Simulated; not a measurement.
Choice of functional: Pb

```xyz
2
Lattice="3.4800 0.0000 0.0000 -1.7400 3.0138 0.0000 0.0000 0.0000 5.5900" Properties=species:S:1:pos:R:3 pbc="T T T"
Pb    0.0000    2.0092    1.3975
Pb    1.7400    1.0046    4.1925
```

Atom numbers follow the list: Pb1, Pb2.

The cell is COD entry 1537623, as deposited and not checked against the literature; nothing was relaxed.

No spin–orbit coupling, which matters for the heavy atoms here.

One fixed cell is solved with several functionals by LAPW (all electrons), scalar-relativistically. A positive pressure means that the functional wants a larger cell.

Settings: a Γ-centred 14×14×8 k mesh, Fermi–Dirac smearing of 0.08 eV, basis error target 0.5 meV/atom, no spin polarisation.

| setting | P (GPa) | lowest level at Γ above −25 eV, from the valence-band top or, without a gap, the Fermi level (eV) |
| --- | --- | --- |
| PBE | 4.07 | -17.12 |
| LDA | -0.64 | -17.00 |
| PBEsol | 1.00 | -17.03 |
| r²SCAN | 2.84 | -17.82 |

Timing: 4 timed runs behind this (inputs of 2 atoms) took 33 to 58 s of wall time each, on one thread of Arm Neoverse V1 (where recorded). Some hosts were shared, and the program was a development build.
